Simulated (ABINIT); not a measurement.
# SmSb (Fm-3m) in ABINIT: settings compared

Aim: see how the results for SmSb move with the level of theory and the settings. Levels: LDA, PBEsol. Tasks: relaxation of cell and atoms, single point.

All numbers are computed with ABINIT 10.8.3 (patched build); they aren't measurements. Logs are shortened: lines on timing, memory, paths and dates and some standing lists are left out, and cuts for length are marked. The log counts tension as positive stress, the text compression.

## 1. Starting point

The structure is cubic, space group Fm-3m (No. 225). Conventional cell: a = 6.268 Å, b = 6.268 Å, c = 6.268 Å, α = 90.00°, β = 90.00°, γ = 90.00°. Around Sm (site symmetry m-3m) lie 6 Sb at 3.13 Å. Sb (site symmetry m-3m) is surrounded by 6 Sm at 3.13 Å.

## 2. Relaxation of cell and atoms, LDA, collinear spin, ferromagnetic start

The input, run.abi:

```
# Pseudopotentials
pp_dirpath "./"
pseudos "Sm.LDA_PW-JTH.xml, Sb.LDA_PW-JTH.xml"

# Structure
acell 4.4321453045 4.4321453045 4.4321453045 Angstrom
rprim
     0.0000000000     0.7071067812     0.7071067812
     0.7071067812     0.0000000000     0.7071067812
     0.7071067812     0.7071067812     0.0000000000
ntypat 2
znucl 62 51
natom 2
typat 1 2
chkprim 0
chksymtnons 0
tolsym 1.0e-6
xred
            1/2            1/2            1/2
            0.0            0.0            0.0

# Plane-wave basis
ecut 544.227725 eV
pawecutdg 40.0
ecutsm 0.5

# k points
kptopt 1
ngkpt 5 5 5
nshiftk 1
shiftk 0.0 0.0 0.0

# Exchange and correlation
ixc 7

# Bands and occupations
nband 24
occopt 3
tsmear 0.05 eV

# Spin
nsppol 2
spinat
     0.0000000000     0.0000000000     5.0000000000
     0.0000000000     0.0000000000     0.0000000000

# SCF cycle
nstep 80
tolvrs 1.0e-10

# Output
iomode 3
prteig 0
prtebands 0
prtwf 0
prtden 0

# Relaxation
ionmov 2
optcell 2
ntime 50
tolmxf 2.0e-5
dilatmx 1.08
```

Potentials or basis: JTH PAW LDA v2.0.

Command:

```console
> abinit run.abi > log 2>&1
```

run.abo:

```text
.Version 10.8.3 of ABINIT
 Symmetries : space group Fm -3 m (#225); Bravais cF (face-center cubic)
================================================================================
 Values of the parameters that define the memory need of the present run
     intxc =       0    ionmov =       2      iscf =      17    lmnmax =      32
     lnmax =       8     mgfft =      40  mpssoang =       4    mqgrid =    3001
     natom =       2  nloc_mem =       2    nspden =       2   nspinor =       1
    nsppol =       2      nsym =      48    n1xccc =       1    ntypat =       2
    occopt =       3   xclevel =       1
       mpw =        2251          nfft =       64000          nkpt =          10
 PAW method is used; the additional fine FFT grid is defined by:
   mgfftf=        54    nfftf =    157464
================================================================================
================================================================================

--------------------------------------------------------------------------------
------------- Echo of variables that govern the present computation ------------
--------------------------------------------------------------------------------
 -outvars: echo values of preprocessed input variables --------
            acell      8.3755407757E+00  8.3755407757E+00  8.3755407757E+00 Bohr
              amu      1.50360000E+02  1.21753000E+02
          chkprim           0
      chksymtnons           0
          dilatmx      1.08000000E+00
             ecut      2.00000000E+01 Hartree
           ecutsm      5.00000000E-01 Hartree
           ionmov           2
              ixc           7
         kptrlatt        5    0    0      0    5    0      0    0    5
          kptrlen      4.18777039E+01
            natom           2
            nband          24
            ngfft          40      40      40
          ngfftdg          54      54      54
             nkpt          10
           nspden           2
           nsppol           2
            nstep          80
             nsym          48
            ntime          50
           ntypat           2
           occopt           3
          optcell           2
        pawecutdg      4.00000000E+01 Hartree
           prtden           0
        prtebands           0
           prteig           0
            prtwf           0
            rprim      0.0000000000E+00  7.0710678120E-01  7.0710678120E-01
                       7.0710678120E-01  0.0000000000E+00  7.0710678120E-01
                       7.0710678120E-01  7.0710678120E-01  0.0000000000E+00
          spgroup         225
           spinat      0.0000000000E+00  0.0000000000E+00  5.0000000000E+00
                       0.0000000000E+00  0.0000000000E+00  0.0000000000E+00
           tolmxf      2.00000000E-05
           tolsym      1.00000000E-06
           tolvrs      1.00000000E-10
           tsmear      1.83746611E-03 Hartree
            typat      1  2
           useylm           1
           xangst      3.1340000001E+00  3.1340000001E+00  3.1340000001E+00
                       0.0000000000E+00  0.0000000000E+00  0.0000000000E+00
            xcart      5.9224016787E+00  5.9224016787E+00  5.9224016787E+00
                       0.0000000000E+00  0.0000000000E+00  0.0000000000E+00
             xred      5.0000000000E-01  5.0000000000E-01  5.0000000000E-01
                       0.0000000000E+00  0.0000000000E+00  0.0000000000E+00
            znucl       62.00000   51.00000

================================================================================

 chkinp: Checking input parameters for consistency.

================================================================================
== DATASET  1 ==================================================================

--- !DatasetInfo
iteration_state: {dtset: 1, }
dimensions: {natom: 2, nkpt: 10, mband: 24, nsppol: 2, nspinor: 1, nspden: 2, mpw: 2251, }
cutoff_energies: {ecut:  20.0, pawecutdg:  40.0, }
electrons: {nelect:   3.10000000E+01, charge:   0.00000000E+00, occopt:   3.00000000E+00, tsmear:   1.83746611E-03, }
meta: {optdriver: 0, ionmov: 2, optcell: 2, iscf: 17, paral_kgb: 0, }
...

[... 34 lines left out ...]
 Shapefunction is BESSEL type: shapef(r,l)=aa(1,l)*jl(q(1,l)*r)+aa(2,l)*jl(q(2,l)*r)
 Radius for shape functions =  2.00542650
 Compensation charge density is not taken into account in XC energy/potential

   2.89071070E+03                                ecore*ucvol(ha*bohr**3)
--------------------------------------------------------------------------------

================================================================================

=== [ionmov= 2] Broyden-Fletcher-Goldfarb-Shanno method (forces)
================================================================================

--- Iteration: ( 1/50) Internal Cycle: (1/1)
--------------------------------------------------------------------------------

---SELF-CONSISTENT-FIELD CONVERGENCE--------------------------------------------
[... 449 lines left out ...]
 Difference of energy with previous step (new-old):
           Absolute (Ha)=-6.23319E-08
           Relative     =-3.77540E-10

 At Broyd/MD step   4, gradients are converged :
  max grad (force/stress) = 7.5665E-07 < tolmxf= 2.0000E-05 ha/bohr (free atoms)

================================================================================

 ----iterations are completed or convergence reached----

 Mean square residual over all n,k,spin=   58.867E-11; max=  15.426E-08
 reduced coordinates (array xred) for    2 atoms
       0.500000000000      0.500000000000      0.500000000000
       0.000000000000      0.000000000000      0.000000000000
 rms dE/dt=  0.0000E+00; max dE/dt=  0.0000E+00; dE/dt below (all hartree)
    1       0.000000000000      0.000000000000      0.000000000000
    2       0.000000000000      0.000000000000      0.000000000000

 cartesian coordinates (angstrom) at end:
    1      3.11202618664701     3.11202618664701     3.11202618664701
    2      0.00000000000000     0.00000000000000     0.00000000000000

 cartesian forces (hartree/bohr) at end:
    1     -0.00000000000000    -0.00000000000000    -0.00000000000000
    2     -0.00000000000000    -0.00000000000000    -0.00000000000000
 frms,max,avg= 0.0000000E+00 0.0000000E+00   0.000E+00  0.000E+00  0.000E+00 h/b

 cartesian forces (eV/Angstrom) at end:
    1     -0.00000000000000    -0.00000000000000    -0.00000000000000
    2     -0.00000000000000    -0.00000000000000    -0.00000000000000
 frms,max,avg= 0.0000000E+00 0.0000000E+00   0.000E+00  0.000E+00  0.000E+00 e/A
 length scales=  8.316816279923  8.316816279923  8.316816279923 bohr
              =  4.401069639616  4.401069639616  4.401069639616 angstroms
 Fermi (or HOMO) energy (hartree) =   0.16836   Average Vxc (hartree)=  -0.36175
 Magnetization (Bohr magneton)=  5.39443751E+00
 Total spin up =  1.81972188E+01   Total spin down =  1.28027812E+01
 Eigenvalues (hartree) for nkpt=  10  k points, SPIN UP:
 kpt#   1, nband= 24, wtk=  0.00800, kpt=  0.0000  0.0000  0.0000 (reduced coord)
  -1.28955   -0.84233   -0.84233   -0.84119   -0.84119   -0.84119   -0.53551   -0.53551
  -0.53551   -0.17353    0.14879    0.14879    0.14879    0.16241    0.16578    0.16578
   0.16578    0.23339    0.23339    0.23339    0.23681    0.23681    0.23681    0.26322
      occupation numbers for kpt#   1
   1.00000    1.00000    1.00000    1.00000    1.00000    1.00000    1.00000    1.00000
   1.00000    1.00000    0.99998    0.99998    0.99998    0.96236    0.80341    0.80341
   0.80341    0.00000    0.00000    0.00000    0.00000    0.00000    0.00000    0.00000
 prteigrs : prtvol=0 or 1, do not print more k-points.

 Eigenvalues (hartree) for nkpt=  10  k points, SPIN DOWN:
 kpt#   1, nband= 24, wtk=  0.00800, kpt=  0.0000  0.0000  0.0000 (reduced coord)
  -1.20431   -0.84304   -0.84304   -0.84191   -0.84191   -0.84191   -0.47123   -0.47123
  -0.47123   -0.17248    0.20050    0.20050    0.20050    0.25063    0.25063    0.25063
   0.28407    0.28407    0.28579    0.30026    0.30026    0.30026    0.31886    0.31886
      occupation numbers for kpt#   1
   1.00000    1.00000    1.00000    1.00000    1.00000    1.00000    1.00000    1.00000
   1.00000    1.00000    0.00000    0.00000    0.00000    0.00000    0.00000    0.00000
   0.00000    0.00000    0.00000    0.00000    0.00000    0.00000    0.00000    0.00000
 prteigrs : prtvol=0 or 1, do not print more k-points.

--- !EnergyTerms
iteration_state     : {dtset: 1, itime: 4, icycle: 1, }
comment             : Components of total free energy in Hartree
kinetic             :  1.57720961254754E+01
hartree             :  4.24104034260313E+01
xc                  : -8.31026392899252E+00
Ewald energy        : -1.15985692036125E+02
psp_core            :  7.10637798235939E+00
local_psp           : -1.17684883253974E+02
PAW spherical_terms :  1.15960992300414E+01
internal            : -1.65095862455184E+02
'-kT*entropy'       : -4.41062716979044E-03
total_energy        : -1.65100273082353E+02
total_energy_eV     : -4.49260730016086E+03
...

--- !EnergyTermsDC
iteration_state     : {dtset: 1, itime: 4, icycle: 1, }
comment             : '"Double-counting" decomposition of free energy'
band_energy         : -1.26896427035465E+01
Ewald energy        : -1.15985692036125E+02
psp_core            :  7.10637798235939E+00
xc_dc               : -4.02530352106033E+01
PAW spherical_terms : -3.27387471262253E+00
internal            : -1.65095866680538E+02
'-kT*entropy'       : -4.41062716979044E-03
total_energy_dc     : -1.65100277307708E+02
total_energy_dc_eV  : -4.49260741513860E+03
...

--- !EnergyTermsWithPAWCore
iteration_state     : {dtset: 1, itime: 4, icycle: 1, }
comment             : 'Components of total free energy, including PAW core contributions'
Total energy        : -1.68965282798988E+04
Total energy DC     : -1.68965282841241E+04
Total energy (eV)   : -4.59777957240466E+05
Total energy DC (eV): -4.59777957355444E+05
...

 Cartesian components of stress tensor (hartree/bohr^3)
  sigma(1 1)=  7.56649574E-09  sigma(3 2)=  0.00000000E+00
  sigma(2 2)=  7.56649571E-09  sigma(3 1)=  0.00000000E+00
  sigma(3 3)=  7.56649572E-09  sigma(2 1)=  0.00000000E+00

-Cartesian components of stress tensor (GPa)         [Pressure= -2.2261E-04 GPa]
- sigma(1 1)=  2.22613990E-04  sigma(3 2)=  0.00000000E+00
- sigma(2 2)=  2.22613990E-04  sigma(3 1)=  0.00000000E+00
- sigma(3 3)=  2.22613990E-04  sigma(2 1)=  0.00000000E+00

== END DATASET(S) ==============================================================
================================================================================

 -outvars: echo values of variables after computation  --------
            acell      8.3168162799E+00  8.3168162799E+00  8.3168162799E+00 Bohr
           etotal     -1.6510027731E+02
            fcart     -0.0000000000E+00 -0.0000000000E+00 -0.0000000000E+00
                      -0.0000000000E+00 -0.0000000000E+00 -0.0000000000E+00
            rprim      0.0000000000E+00  7.0710678119E-01  7.0710678119E-01
                       7.0710678119E-01  0.0000000000E+00  7.0710678119E-01
                       7.0710678119E-01  7.0710678119E-01  0.0000000000E+00
           strten      7.5664957425E-09  7.5664957147E-09  7.5664957182E-09
                       0.0000000000E+00  0.0000000000E+00  0.0000000000E+00
           xangst      3.1120261866E+00  3.1120261866E+00  3.1120261866E+00
                       0.0000000000E+00  0.0000000000E+00  0.0000000000E+00
             xred      5.0000000000E-01  5.0000000000E-01  5.0000000000E-01
                       0.0000000000E+00  0.0000000000E+00  0.0000000000E+00
 Calculation completed.
```

Wall time 3.3 min (1 thread of Intel Xeon 6975P-C (Granite Rapids), shared host); peak memory 0.2 GiB.

Results:

- Free energy: -4492.6074 eV
- Relaxed volume: 30.14 Å³/atom
- Relaxed cell: a = 4.401 Å, b = 4.401 Å, c = 4.401 Å, α = 60.00°, β = 60.00°, γ = 60.00°
- Space group after relaxing (to 0.05 Å): Fm-3m (No. 225)
- Energy gained by relaxing: 2.2 meV/atom
- Ionic steps: 4
- Pressure after relaxing: 0.0 GPa
- Band gap on the k mesh: none (metal or under the smearing width)
- Net moment: 5.39 μB per cell
- Site moments: Sm +5.38; Sb -0.07 μB

The path:
```
step  energy change (eV)  largest force (eV/Å)  pressure (GPa)  volume (Å³)
   1              0.0000                0.0000           -1.06        61.56
   2             -0.0012                0.0000           -0.90        61.37
   3             -0.0043                0.0000            0.02        60.25
   4             -0.0043                0.0000            0.00        60.28
```

Final structure:
```cif
data_structure
_symmetry_space_group_name_H-M 'P 1'
_symmetry_Int_Tables_number 1
_cell_length_a 4.4011
_cell_length_b 4.4011
_cell_length_c 4.4011
_cell_angle_alpha 60.000
_cell_angle_beta 60.000
_cell_angle_gamma 60.000
_cell_volume 60.28
loop_
_atom_site_label
_atom_site_type_symbol
_atom_site_fract_x
_atom_site_fract_y
_atom_site_fract_z
_atom_site_occupancy
Sm1 Sm 0.50000 0.50000 0.50000 1
Sb1 Sb 0.00000 0.00000 0.00000 1
```

Caveat: the magnetic or orbital state may not be the lowest; spin-orbit coupling is left out, which moves the levels of the heavy elements; without U or exact exchange the f levels are misplaced, which can close gaps and shift moments and volumes.

(Continued in part 2 of 2.)
